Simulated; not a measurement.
# MoP2: further runs on the relaxed cell, part 3 of 4

This session takes MoP2 and sets out to relax it again with other functionals.

DFT PBE, scalar-relativistic, plane waves, PAW. The steps go on from the part before. Steps at another level of theory say so in their titles or inputs.

## (5) The cell under PBE+D3(BJ)

File input.yaml:

```yaml
crystal:
  lattice:
    - [1.5807446014, -5.6123842668, 0.0]
    - [1.5807446014, 5.6123842668, 0.0]
    - [0.0, 0.0, 5.0074478284]
  atoms:
    - { symbol: Mo, position: [0.9066659498, 0.0933340502, 0.4983799544] }
    - { symbol: Mo, position: [0.0933340502, 0.9066659498, 0.9983799544] }
    - { symbol: P, position: [0.5694043857, 0.4305956143, 0.3800141993] }
    - { symbol: P, position: [0.4305956143, 0.5694043857, 0.8800141993] }
    - { symbol: P, position: [0.2981364861, 0.7018635139, 0.1966068563] }
    - { symbol: P, position: [0.7018635139, 0.2981364861, 0.6966068563] }
basis:
  ecutwfc: 420
kpoints:
  mp_grid: { grid: [12, 12, 8] }
hamiltonian:
  xc: pbe
  dispersion: d3bj
scf:
  occupations: { method: gaussian, width: 0.1 }
output:
  forces: true
  stress: true
  eigenvalues: true
relax:
  adjacent_minimum: "off"
  f_tol: 0.005
  max_steps: 50
  cell: { stress_tol: 0.05 }
```

Started as:

```console
> dft run input.yaml --threads 2 --pin off --max-ram 5120MiB --backend cpu --events-out ev --progress --plain --runs-dir out
```

Log:

```text
Warning: RAYON_NUM_THREADS=2 ignored (pool sized by the plan → 2); use --threads N
Engine: dft, aarch64-unknown-linux-gnu
Pseudopotentials: kind: paw
Pseudopotential: Mo, paw, valence charge 14, recommended cutoff 420 eV (normal), Mo.paw
Pseudopotential: P, paw, valence charge 5, recommended cutoff 420 eV (normal), P.paw
Functional definition: PBE
  parameter kappa = 0.804
  parameter beta = 0.06672455060314922
  exchange = pbe_x(kappa = kappa, mu = beta*pi^2/3)
  correlation = pbe_c(beta = beta)
Crystal: 6 atoms, lattice volume = 88.850 Å³
Basis set: ecut = 420 eV, 1751 PW (Γ), exchange–correlation on 80×80×72 points (8 copies of the dense FFT grid, shifted against one another)
Bands: 30, of which v1, the nominal top of the filled ones, is band 24 counted from 1 (23 counted from 0)
Symmetry: 4 space group operations
Space group: Cmc21 (ITA 36), of the structure as read, at distance tolerance 4.5e-5 Å
k-points: 215 of 1152 (time reversal used)
Non-local potential: Mo, projectors of the file, l = 0: 3, l = 1: 2, l = 2: 2, l = 3: 1
Non-local potential: P, projectors of the file, l = 0: 2, l = 1: 2, l = 2: 2
PAW form: soft (Blöchl's): semilocal exchange-correlation on the pseudo side does not see the compensation charge
PAW one-centre angular grid: Mo, 590 points (default); XC on 64 Gauss nodes
PAW one-centre angular grid: P, 110 points (default); XC on 64 Gauss nodes
Initial density: superposition of atomic densities (neutral atoms: chi_scale 0, normalization atom), corrected by the library's trained network
Initial wavefunctions: pseudopotential atomic-orbital guess
Functional: x = pbe(κ = 0.804, μ = 0.2195149727645171), c = pbe(β = 0.06672455060314922)
SCF iter   1: F=—  HF=-12941.431445 eV  |F-HF|=—  |Δ(HF+E_count)|=         —  Δρ=6.49e-3  dr2=2.46e-2  ethr=1.77e-3  ⟨swp⟩=6.2  Hψ=30295  notcnv=0
preconditioner: auto → Kerker (q_TF=auto, 2.462 Å⁻¹)  [metal: Δε(μ)=0.006 eV  Ē_g=7.444 eV  σ=0.100 eV  W_gap=0.04  n_scr=22 (ndim 8)  ℏωp=22.3 eV  f_vac=0.000  D(μ)=1.15/eV (n_scr^D=4)]
SCF iter   2: F=—  HF=-12941.431966 eV  |F-HF|=—  |Δ(HF+E_count)|=   5.20e-4  Δρ=3.49e-3  dr2=6.77e-3  ethr=5.12e-5  ⟨swp⟩=1.6  Hψ=8557  notcnv=0  defer=1
SCF iter   3: F=—  HF=-12941.432499 eV  |F-HF|=—  |Δ(HF+E_count)|=   5.34e-4  Δρ=5.25e-4  dr2=2.75e-4  ethr=1.41e-5  ⟨swp⟩=2.5  Hψ=9783  notcnv=0  defer=1
SCF iter   4: F=—  HF=-12941.432471 eV  |F-HF|=—  |Δ(HF+E_count)|=   2.84e-5  Δρ=1.25e-4  dr2=1.44e-5  ethr=5.74e-7  ⟨swp⟩=2.2  Hψ=9252  notcnv=0  defer=1
SCF iter   5: F=—  HF=-12941.432468 eV  |F-HF|=—  |Δ(HF+E_count)|=   3.13e-6  Δρ=2.41e-5  dr2=6.62e-7  ethr=3.01e-8  ⟨swp⟩=2.6  Hψ=9925  notcnv=0  defer=1
SCF iter   6: F=-12941.432468 eV  HF=-12941.432468 eV  |F-HF|=6.88e-10  |Δ(HF+E_count)|=   8.85e-8  Δρ=5.55e-6  dr2=3.01e-8  ethr=2.08e-10  ⟨swp⟩=8.5  Hψ=29525  notcnv=0
SCF 1 converged in 6 iterations: F = -12941.432468 eV  dr2 = 3.01e-8
relax step   1: F+E_penalty+E_count = -12941.43246800 eV  Δ(F+E_penalty+E_count) = +0.000e0 eV  max|allowed force component| = 1.552e-2 eV/Å  Δτ_max = 0.0000 Å  P = -6.194 GPa  Ω = 88.850 Å³  (6 SCF iters, dr2 threshold 1.00e-7 eV, accepted)
Crystal: 6 atoms, lattice volume = 84.466 Å³
Basis set: ecut = 420 eV, 1639 PW (Γ), exchange–correlation on 80×80×72 points (8 copies of the dense FFT grid, shifted against one another)
Initial density: handed on by an earlier stage of this run
Initial wavefunctions: those handed on with the density
iter 1 solved again at ethr=4.81e-5 eV; its pass at ethr=3.10e-3 eV (dr2=2.31e-2 eV) is discarded
SCF iter   1: F=—  HF=-12941.478515 eV  |F-HF|=—  |Δ(HF+E_count)|=         —  Δρ=5.26e-3  dr2=2.28e-2  ethr=4.81e-5  ⟨swp⟩=1.1  Hψ=35310  notcnv=0
preconditioner: auto → Kerker (q_TF=auto, 2.483 Å⁻¹)  [metal: Δε(μ)=0.016 eV  Ē_g=7.753 eV  σ=0.100 eV  W_gap=0.09  n_scr=22 (ndim 8)  ℏωp=22.9 eV  f_vac=0.000  D(μ)=1.19/eV (n_scr^D=4)]
SCF iter   2: F=—  HF=-12941.475182 eV  |F-HF|=—  |Δ(HF+E_count)|=   3.33e-3  Δρ=3.10e-3  dr2=8.67e-3  ethr=4.76e-5  ⟨swp⟩=1.0  Hψ=6450  notcnv=0
SCF iter   3: F=—  HF=-12941.473232 eV  |F-HF|=—  |Δ(HF+E_count)|=   1.95e-3  Δρ=3.76e-4  dr2=1.64e-4  ethr=1.81e-5  ⟨swp⟩=2.6  Hψ=10308  notcnv=0
SCF iter   4: F=—  HF=-12941.473231 eV  |F-HF|=—  |Δ(HF+E_count)|=   3.21e-7  Δρ=1.02e-4  dr2=1.19e-5  ethr=3.41e-7  ⟨swp⟩=2.4  Hψ=10558  notcnv=0
iter 5 did not close the SCF: its close was put off for the readings that it lacked (scf_convergence_deferred on its scf_iter line)
SCF iter   5: F=-12941.473232 eV  HF=-12941.473232 eV  |F-HF|=1.79e-7  |Δ(HF+E_count)|=   3.20e-7  Δρ=1.83e-5  dr2=4.39e-7  ethr=2.49e-8  ⟨swp⟩=2.5  Hψ=9902  notcnv=0
SCF iter   6: F=-12941.473232 eV  HF=-12941.473232 eV  |F-HF|=3.55e-10  |Δ(HF+E_count)|=   1.64e-8  Δρ=4.29e-6  dr2=1.42e-8  ethr=9.14e-10  ⟨swp⟩=3.4  Hψ=25149  notcnv=0
SCF 2 converged in 6 iterations: F = -12941.473232 eV  dr2 = 1.42e-8
relax step   2: F+E_penalty+E_count = -12941.47323172 eV  Δ(F+E_penalty+E_count) = -4.076e-2 eV  max|allowed force component| = 2.267e-1 eV/Å  Δτ_max = 0.0419 Å  P = +2.231 GPa  Ω = 84.466 Å³  energy of the carried Pulay correction = +9.872e-4 eV  (6 SCF iters, dr2 threshold 6.00e-7 eV, accepted)
Crystal: 6 atoms, lattice volume = 85.810 Å³
Basis set: ecut = 420 eV, 1663 PW (Γ), exchange–correlation on 80×80×72 points (8 copies of the dense FFT grid, shifted against one another)
iter 1 solved again at ethr=1.71e-5 eV; its pass at ethr=3.10e-3 eV (dr2=8.22e-3 eV) is discarded
SCF iter   1: F=—  HF=-12941.496418 eV  |F-HF|=—  |Δ(HF+E_count)|=         —  Δρ=2.89e-3  dr2=7.96e-3  ethr=1.71e-5  ⟨swp⟩=1.5  Hψ=32743  notcnv=0
preconditioner: auto → Kerker (q_TF=auto, 2.477 Å⁻¹)  [metal: Δε(μ)=0.007 eV  Ē_g=7.672 eV  σ=0.100 eV  W_gap=0.04  n_scr=22 (ndim 8)  ℏωp=22.7 eV  f_vac=0.000  D(μ)=1.19/eV (n_scr^D=4)]
SCF iter   2: F=—  HF=-12941.495236 eV  |F-HF|=—  |Δ(HF+E_count)|=   1.18e-3  Δρ=1.67e-3  dr2=2.83e-3  ethr=1.66e-5  ⟨swp⟩=1.0  Hψ=6450  notcnv=0
SCF iter   3: F=—  HF=-12941.494593 eV  |F-HF|=—  |Δ(HF+E_count)|=   6.43e-4  Δρ=1.92e-4  dr2=5.48e-5  ethr=5.89e-6  ⟨swp⟩=2.4  Hψ=9388  notcnv=0
SCF iter   4: F=—  HF=-12941.494587 eV  |F-HF|=—  |Δ(HF+E_count)|=   5.96e-6  Δρ=5.98e-5  dr2=3.96e-6  ethr=1.14e-7  ⟨swp⟩=2.3  Hψ=9460  notcnv=0
iter 5 did not close the SCF: its close was put off for the readings that it lacked (scf_convergence_deferred on its scf_iter line)
SCF iter   5: F=-12941.494587 eV  HF=-12941.494587 eV  |F-HF|=7.61e-8  |Δ(HF+E_count)|=   4.91e-8  Δρ=1.14e-5  dr2=1.85e-7  ethr=8.26e-9  ⟨swp⟩=2.4  Hψ=9765  notcnv=0
SCF iter   6: F=-12941.494587 eV  HF=-12941.494587 eV  |F-HF|=2.95e-10  |Δ(HF+E_count)|=   4.17e-9  Δρ=2.83e-6  dr2=6.40e-9  ethr=3.86e-10  ⟨swp⟩=2.4  Hψ=22955  notcnv=0
SCF 3 converged in 6 iterations: F = -12941.494587 eV  dr2 = 6.40e-9
relax step   3: F+E_penalty+E_count = -12941.49458702 eV  Δ(F+E_penalty+E_count) = -2.136e-2 eV  max|allowed force component| = 7.292e-2 eV/Å  Δτ_max = 0.0218 Å  P = -0.191 GPa  Ω = 85.810 Å³  energy of the carried Pulay correction = +6.792e-4 eV  (6 SCF iters, dr2 threshold 6.00e-7 eV, accepted)
Crystal: 6 atoms, lattice volume = 85.786 Å³
iter 1 solved again at ethr=7.47e-8 eV; its pass at ethr=3.10e-3 eV (dr2=3.59e-5 eV) is discarded
SCF iter   1: F=—  HF=-12941.495105 eV  |F-HF|=—  |Δ(HF+E_count)|=         —  Δρ=2.58e-4  dr2=3.72e-5  ethr=7.47e-8  ⟨swp⟩=3.0  Hψ=33927  notcnv=0
preconditioner: auto → Kerker (q_TF=auto, 2.477 Å⁻¹)  [metal: Δε(μ)=0.006 eV  Ē_g=7.670 eV  σ=0.100 eV  W_gap=0.04  n_scr=22 (ndim 8)  ℏωp=22.7 eV  f_vac=0.000  D(μ)=1.19/eV (n_scr^D=4)]
SCF iter   2: F=—  HF=-12941.495099 eV  |F-HF|=—  |Δ(HF+E_count)|=   6.81e-6  Δρ=1.48e-4  dr2=1.30e-5  ethr=7.47e-8  ⟨swp⟩=1.0  Hψ=6450  notcnv=0
iter 3 did not close the SCF: its close was put off for the readings that it lacked (scf_convergence_deferred on its scf_iter line)
SCF iter   3: F=-12941.495096 eV  HF=-12941.495096 eV  |F-HF|=1.06e-7  |Δ(HF+E_count)|=   2.18e-6  Δρ=1.63e-5  dr2=2.95e-7  ethr=2.70e-8  ⟨swp⟩=2.6  Hψ=10275  notcnv=0
iter 4 did not close the SCF: its close was put off for the readings that it lacked (scf_convergence_deferred on its scf_iter line)
SCF iter   4: F=-12941.495096 eV  HF=-12941.495096 eV  |F-HF|=3.90e-9  |Δ(HF+E_count)|=   4.15e-8  Δρ=4.89e-6  dr2=2.03e-8  ethr=6.14e-10  ⟨swp⟩=2.7  Hψ=9991  notcnv=0
iter 5 did not close the SCF: its close was put off for the readings that it lacked (scf_convergence_deferred on its scf_iter line)
SCF iter   5: F=-12941.495096 eV  HF=-12941.495096 eV  |F-HF|=1.36e-10  |Δ(HF+E_count)|=  3.09e-11  Δρ=8.63e-7  dr2=8.05e-10  ethr=4.24e-11  ⟨swp⟩=2.6  Hψ=10447  notcnv=0
SCF iter   6: F=-12941.495096 eV  HF=-12941.495096 eV  |F-HF|=1.82e-12  |Δ(HF+E_count)|=  7.46e-11  Δρ=2.19e-7  dr2=4.22e-11  ethr=1.68e-12  ⟨swp⟩=1.0  Hψ=16745  notcnv=0
SCF 4 converged in 6 iterations: F = -12941.495096 eV  dr2 = 4.22e-11
relax step   4: F+E_penalty+E_count = -12941.49509633 eV  Δ(F+E_penalty+E_count) = -5.093e-4 eV  max|allowed force component| = 3.598e-2 eV/Å  Δτ_max = 0.0019 Å  P = -0.148 GPa  Ω = 85.786 Å³  energy of the carried Pulay correction = +6.845e-4 eV  (6 SCF iters, dr2 threshold 3.32e-7 eV, accepted)
Crystal: 6 atoms, lattice volume = 85.734 Å³
iter 1 solved again at ethr=6.74e-8 eV; its pass at ethr=3.10e-3 eV (dr2=3.23e-5 eV) is discarded
SCF iter   1: F=—  HF=-12941.495278 eV  |F-HF|=—  |Δ(HF+E_count)|=         —  Δρ=1.90e-4  dr2=3.53e-5  ethr=6.74e-8  ⟨swp⟩=2.2  Hψ=31675  notcnv=0
preconditioner: auto → Kerker (q_TF=auto, 2.477 Å⁻¹)  [metal: Δε(μ)=0.006 eV  Ē_g=7.675 eV  σ=0.100 eV  W_gap=0.03  n_scr=22 (ndim 8)  ℏωp=22.7 eV  f_vac=0.000  D(μ)=1.19/eV (n_scr^D=4)]
SCF iter   2: F=—  HF=-12941.495270 eV  |F-HF|=—  |Δ(HF+E_count)|=   7.72e-6  Δρ=1.07e-4  dr2=1.01e-5  ethr=6.74e-8  ⟨swp⟩=1.0  Hψ=6450  notcnv=0
SCF iter   3: F=—  HF=-12941.495268 eV  |F-HF|=—  |Δ(HF+E_count)|=   2.29e-6  Δρ=1.47e-5  dr2=2.74e-7  ethr=2.10e-8  ⟨swp⟩=2.6  Hψ=9873  notcnv=0
iter 4 did not close the SCF: its close was put off for the readings that it lacked (scf_convergence_deferred on its scf_iter line)
SCF iter   4: F=-12941.495267 eV  HF=-12941.495267 eV  |F-HF|=1.89e-10  |Δ(HF+E_count)|=   4.92e-8  Δρ=3.65e-6  dr2=9.03e-9  ethr=5.70e-10  ⟨swp⟩=2.1  Hψ=9052  notcnv=0
iter 5 did not close the SCF: its close was put off for the readings that it lacked (scf_convergence_deferred on its scf_iter line)
SCF iter   5: F=-12941.495267 eV  HF=-12941.495267 eV  |F-HF|=1.07e-10  |Δ(HF+E_count)|=   1.49e-9  Δρ=7.47e-7  dr2=5.94e-10  ethr=1.88e-11  ⟨swp⟩=2.0  Hψ=9613  notcnv=0
SCF iter   6: F=-12941.495267 eV  HF=-12941.495267 eV  |F-HF|=1.09e-11  |Δ(HF+E_count)|=  8.19e-11  Δρ=1.82e-7  dr2=4.34e-11  ethr=1.24e-12  ⟨swp⟩=1.0  Hψ=17427  notcnv=0
SCF 5 converged in 6 iterations: F = -12941.495267 eV  dr2 = 4.34e-11
relax step   5: F+E_penalty+E_count = -12941.49526748 eV  Δ(F+E_penalty+E_count) = -1.712e-4 eV  max|allowed force component| = 4.403e-3 eV/Å  Δτ_max = 0.0015 Å  P = -0.001 GPa  Ω = 85.734 Å³  energy of the carried Pulay correction = +6.964e-4 eV  (6 SCF iters, dr2 threshold 1.21e-7 eV, accepted)
Initial wavefunctions: pseudopotential atomic-orbital guess (no wavefunctions were taken with the density)
iter 1 solved again at ethr=1.71e-7 eV; its pass at ethr=3.10e-3 eV (dr2=8.19e-5 eV) is discarded
SCF iter   1: F=—  HF=-12941.494639 eV  |F-HF|=—  |Δ(HF+E_count)|=         —  Δρ=5.64e-5  dr2=3.73e-7  ethr=1.71e-7  ⟨swp⟩=3.1  Hψ=46690  notcnv=0
preconditioner: auto → Kerker (q_TF=auto, 2.477 Å⁻¹)  [metal: Δε(μ)=0.006 eV  Ē_g=7.674 eV  σ=0.100 eV  W_gap=0.03  n_scr=22 (ndim 8)  ℏωp=22.7 eV  f_vac=0.000  D(μ)=1.19/eV (n_scr^D=4)]
SCF iter   2: F=—  HF=-12941.494636 eV  |F-HF|=—  |Δ(HF+E_count)|=   3.21e-6  Δρ=2.96e-5  dr2=9.75e-8  ethr=7.78e-10  ⟨swp⟩=2.1  Hψ=10882  notcnv=0
SCF iter   3: F=—  HF=-12941.494636 eV  |F-HF|=—  |Δ(HF+E_count)|=   1.29e-7  Δρ=1.31e-6  dr2=4.92e-10  ethr=2.03e-10  ⟨swp⟩=2.7  Hψ=11591  notcnv=0
iter 4 did not close the SCF: its close was put off for the readings that it lacked (scf_convergence_deferred on its scf_iter line)
SCF iter   4: F=-12941.494636 eV  HF=-12941.494636 eV  |F-HF|=1.46e-11  |Δ(HF+E_count)|=  3.15e-10  Δρ=2.32e-7  dr2=3.27e-11  ethr=1.03e-12  ⟨swp⟩=2.5  Hψ=11311  notcnv=0
iter 5 did not close the SCF: its close was put off for the readings that it lacked (scf_convergence_deferred on its scf_iter line)
SCF iter   5: F=-12941.494636 eV  HF=-12941.494636 eV  |F-HF|=3.64e-12  |Δ(HF+E_count)|=    0.00e0  Δρ=3.29e-8  dr2=9.31e-13  ethr=1.00e-12  ⟨swp⟩=1.0  Hψ=6450  notcnv=0
iter 6 did not close the SCF: its close was put off for the readings that it lacked (scf_convergence_deferred on its scf_iter line)
SCF iter   6: F=-12941.494636 eV  HF=-12941.494636 eV  |F-HF|=5.46e-12  |Δ(HF+E_count)|=  3.64e-12  Δρ=4.19e-9  dr2=8.99e-15  ethr=1.00e-12  ⟨swp⟩=1.0  Hψ=6450  notcnv=0
iter 7 did not close the SCF: its close was put off for the readings that it lacked (scf_convergence_deferred on its scf_iter line)
SCF iter   7: F=-12941.494636 eV  HF=-12941.494636 eV  |F-HF|=3.64e-12  |Δ(HF+E_count)|=  7.28e-12  Δρ=1.02e-9  dr2=1.16e-15  ethr=1.00e-12  ⟨swp⟩=1.0  Hψ=6450  notcnv=0
SCF iter   8: F=-12941.494636 eV  HF=-12941.494636 eV  |F-HF|=3.64e-12  |Δ(HF+E_count)|=  3.64e-12  Δρ=2.78e-10  dr2=6.45e-17  ethr=1.00e-12  ⟨swp⟩=1.0  Hψ=13778  notcnv=0
SCF 6 converged in 8 iterations: F = -12941.494636 eV  dr2 = 6.45e-17
relax step   6: F+E_penalty+E_count = -12941.49463613 eV  Δ(F+E_penalty+E_count) = +6.314e-4 eV  max|allowed force component| = 4.418e-3 eV/Å  Δτ_max = 0.0000 Å  P = -0.006 GPa  Ω = 85.734 Å³  stress off target by 1.82e-2 GPa  SCF on the basis re-selected at this cell (its energy is not comparable with the rows above)  (8 SCF iters)
basis re-selected at this cell: Δ(F+E_penalty+E_count) = +6.314e-4 eV, ΔP = -0.005 GPa vs the last step (what re-selecting the basis moved, of the pressure what is left beyond the Pulay correction that the steps carried, after the strain that the cell walked since its last selection, with what the two solves' SCF thresholds leave and, on support functions, any second-order correction that the steps lacked; it is no measure of the basis error at this ecutwfc). This SCF's stress stands 1.82e-2 GPa from its target on what of the cell is left free (relax.cell.stress_tol is 5.00e-2 GPa) and its largest allowed force component is 4.42e-3 eV/Å (relax.f_tol is 5.00e-3 eV/Å): within both
SCF converged after 8 iterations
Free energy (F): -12941.494636 eV
Harris-Foulkes:  -12941.494636 eV  (|F-HF|=3.64e-12)
Internal energy: -12941.488704 eV  (E = F + TS)
E sigma→0 (E₀):  -12941.491670 eV
Entropy (-TS):   -0.005932 eV (-0.989 meV/atom)
Fermi energy:    15.125505 eV
--- Per-component energies (eV) ---
  E_band       = -113.598764
  E_kinetic    = 1181.128126
  E_local      = -2479.208726  (includes V_loc(G=0)·N_el)
  E_nonlocal   = 419.496357
  E_hartree    = 897.648987
  E_xc         = -620.787264
  E_vxc        = -711.847098  (∫ρ·V_xc dr)
  E_paw        = -8680.298413  (= ΣΔE_a)
  E_vpaw       = -318.465509  (= ΣTr[D̂ρ^β])
  E_aug_tail   = 0.000113  (compensation charges beyond the density's cutoff)
  E_ewald      = -3655.956551
  E_disp       = -3.511333  (pairwise vdW)
  E_smearing   = -0.005932  (= −TS)
  E_closure    = -0.000000  (closes the sum)
  Σ components = -12941.494636   (vs F -12941.494636, Δ=0.00e0)
--- Forces (eV/Å), atoms counted from 1 ---
  atom   1  Mo     0.00000000    -0.00441844     0.00151326
  atom   2  Mo    -0.00000000     0.00441844     0.00151326
  atom   3  P     -0.00000000    -0.00289355     0.00076793
  atom   4  P      0.00000000     0.00289355     0.00076793
  atom   5  P      0.00000000    -0.00053165    -0.00228119
  atom   6  P     -0.00000000     0.00053165    -0.00228119
  max |Σ_I F_I| component: 5.77e-9 eV/Å
--- Stress (GPa, compression-positive) ---
        0.008780       0.000000      -0.000000
        0.000000      -0.008546       0.000000
       -0.000000       0.000000      -0.018195
  P = ⅓ Tr σ = -0.0060 GPa (-0.060 kbar)
--- Band table (eV; the first three rows and the last of 215) ---
  k-point 0: bands = ["-45.7760", "-45.7597", "-19.9721", "-19.9284", "-19.9229", "-19.9064", "-19.8403", "-19.8315", "0.1867", "2.7171", "4.9924", "5.7309", "8.4407", "8.9790", "10.1069", "10.5975", "11.2396", "12.7375", "12.7622", "12.8560", "13.1542", "13.7232", "13.9251", "14.3022", "15.5403", "16.2320", "16.5147", "17.0321", "17.7707", "19.3819"]
  k-point 1: bands = ["-45.7754", "-45.7603", "-19.9716", "-19.9276", "-19.9264", "-19.9072", "-19.8387", "-19.8308", "0.2766", "2.6603", "5.0198", "5.5147", "8.4699", "9.1427", "9.4506", "11.1280", "11.4534", "12.4806", "12.6981", "12.8070", "13.5010", "13.7633", "13.8992", "14.4719", "15.6216", "16.2726", "16.6181", "17.2054", "17.7196", "19.2733"]
  k-point 2: bands = ["-45.7736", "-45.7621", "-19.9696", "-19.9353", "-19.9252", "-19.9096", "-19.8350", "-19.8293", "0.5395", "2.4394", "5.0865", "5.1979", "8.1524", "8.6493", "9.9204", "11.5688", "11.8647", "12.2008", "12.4044", "12.8732", "13.8764", "13.8933", "14.0314", "14.7689", "15.8256", "16.3245", "16.8995", "17.5924", "17.6567", "19.1272"]
  k-point 214: bands = ["-45.7678", "-45.7678", "-19.9643", "-19.9643", "-19.9174", "-19.9174", "-19.8219", "-19.8219", "1.9321", "1.9321", "3.8197", "3.8197", "9.6905", "9.6905", "10.9104", "10.9104", "12.1659", "12.1659", "12.3498", "12.3498", "13.5324", "13.5324", "14.0683", "14.0683", "16.3635", "16.3635", "17.7768", "17.7768", "18.0665", "18.0665"]
--- Relaxed structure (5 steps of the walk, 5 accepted, 1 SCFs on fresh bases) ---
  F+E_penalty+E_count = -12941.49463613 eV   max|allowed force component| = 4.418e-3 eV/Å   (the final SCF, on the basis selected at the relaxed cell)
  cell:  # Å, volume = 85.7341 Å³
    - [1.5593616372837504, -5.562738195033877, -6.219905166268004e-33]
    - [1.5593616372837504, 5.562738195033877, -8.756059918306814e-34]
    - [-1.1238501750548896e-32, 2.3841292776104326e-33, 4.9418339290911835]
  atoms:
    - { symbol: Mo, position: [0.9067377272788876, 0.09326227272111243, 0.49737947636057606] }
    - { symbol: Mo, position: [0.09326227272111243, 0.9067377272788876, 0.9973794763605761] }
    - { symbol: P, position: [0.5703739627942738, 0.42962603720572623, 0.38052072079212546] }
    - { symbol: P, position: [0.42962603720572623, 0.5703739627942738, 0.8805207207921255] }
    - { symbol: P, position: [0.2965504997030427, 0.7034495002969573, 0.19710081284729855] }
    - { symbol: P, position: [0.7034495002969573, 0.2965504997030427, 0.6971008128472984] }
```

Wall time 2.4 min (2 threads of Arm Neoverse V2, shared host); peak memory 0.71 GiB.

Step by step:

| step | E - E(step 1) (eV/cell) | largest force component (eV/Å) | pressure (GPa) | volume (Å³) |
| --- | --- | --- | --- | --- |
| 1 | 0.0000 | 0.0155 | -6.19 | 88.85 |
| 2 | -0.0408 | 0.2267 | 2.23 | 84.47 |
| 3 | -0.0621 | 0.0729 | -0.19 | 85.81 |
| 4 | -0.0626 | 0.0360 | -0.15 | 85.79 |
| 5 | -0.0628 | 0.0044 | 0.00 | 85.73 |
| 6 | -0.0622 | 0.0044 | -0.01 | 85.73 |

Step 1 is the start. Step 6 repeats the geometry before it on a plane-wave basis chosen anew for that cell, so its energy need not be comparable with the rows above.

Lengths and angles in the start's conventional setting:

|  | before | after | change |
| --- | --- | --- | --- |
| a (Å) | 3.161 | 3.119 | -1.4 % |
| b (Å) | 11.225 | 11.125 | -0.9 % |
| c (Å) | 5.007 | 4.942 | -1.3 % |
| volume (Å³/atom) | 14.81 | 14.29 | -3.5 % |
| shortest distance (Å) | 2.173 | 2.154 | -0.9 % |
| space group (0.01 Å) | Cmc2_1 | Cmc2_1 | same |

The run keeps the 4 symmetry operations of the start, so it could not have lowered the symmetry.

## (6) A run with other settings

File input.yaml:

```yaml
crystal:
  lattice:
    - [1.5593616373, -5.562738195, 0.0]
    - [1.5593616373, 5.562738195, 0.0]
    - [0.0, 0.0, 4.9418339291]
  atoms:
    - { symbol: Mo, position: [0.9067377273, 0.0932622727, 0.4973794764] }
    - { symbol: Mo, position: [0.0932622727, 0.9067377273, 0.9973794764] }
    - { symbol: P, position: [0.5703739628, 0.4296260372, 0.3805207208] }
    - { symbol: P, position: [0.4296260372, 0.5703739628, 0.8805207208] }
    - { symbol: P, position: [0.2965504997, 0.7034495003, 0.1971008128] }
    - { symbol: P, position: [0.7034495003, 0.2965504997, 0.6971008128] }
basis:
  ecutwfc: 420
kpoints:
  mp_grid: { grid: [12, 12, 8] }
hamiltonian:
  xc: pbe
  dispersion: d3bj
scf:
  occupations: { method: gaussian, width: 0.1 }
  convergence: { dr2_threshold: 1.0e-16 }
  max_iter: 60
output:
  forces: true
  eigenvalues: true
  stress: true
```

Started as:

```console
> dft run input.yaml --threads 2 --pin off --max-ram 5120MiB --backend cpu --events-out ev --progress --plain --runs-dir out
```

Log (excerpt; [...] marks lines left out):

```text
Warning: RAYON_NUM_THREADS=2 ignored (pool sized by the plan → 2); use --threads N
[...]
Pseudopotentials: kind: paw
Pseudopotential: Mo, paw, valence charge 14, recommended cutoff 420 eV (normal), Mo.paw
Pseudopotential: P, paw, valence charge 5, recommended cutoff 420 eV (normal), P.paw
Functional definition: PBE
[...]
Crystal: 6 atoms, lattice volume = 85.734 Å³
[...]
  atom   3  P      0.00000000    -0.00289355     0.00076793
  atom   4  P      0.00000000     0.00289355     0.00076793
  atom   5  P      0.00000000    -0.00053165    -0.00228118
  atom   6  P      0.00000000     0.00053165    -0.00228118
[...]
--- Stress (GPa, compression-positive) ---
        0.008780       0.000000       0.000000
        0.000000      -0.008546       0.000000
        0.000000       0.000000      -0.018195
  P = ⅓ Tr σ = -0.0060 GPa (-0.060 kbar)
--- Band table (eV; the first three rows and the last of 215) ---
[...]
```

Wall time 31 s (2 threads of Arm Neoverse V2, shared host); peak memory 0.65 GiB.

(Continued in part 4 of 4.)
